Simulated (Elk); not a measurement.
The system is CaS (Oldhamite).

```xyz
2
Lattice="0.0000 2.8430 2.8430 2.8430 0.0000 2.8430 2.8430 2.8430 0.0000" Properties=species:S:1:pos:R:3 pbc="T T T"
Ca    0.0000    0.0000    0.0000
S     2.8430    2.8430    2.8430
```

Base run:

```yaml
Program: Elk 11.2.3 (patched build)
Functional: PBEsol
Potentials_or_basis: APW+lo
rgkmax: 8
k_mesh: 8 × 8 × 8
Occupations: fermi-dirac, width 0.05 eV
Spin: no spin polarisation
```

Its results: band gap on the k mesh 2.23 eV, indirect (least direct gap 3.05 eV).

Task: The run is repeated on the same cell with these changes: functional from PBEsol to TB-mBJ. What comes out?

Result: Band gap on the k mesh 3.32 eV, indirect (least direct gap 4.05 eV).

Caveats: this is a model potential without an energy functional, so only levels have meaning (some runs).

Wall times with 2 atoms in the input: PBEsol band structure, 11 s; TB-mBJ band structure, 47 s. They ran on 2 threads of Arm Neoverse V1. The times give a sense of scale, and aren't a controlled comparison. The hosts were shared with other jobs.
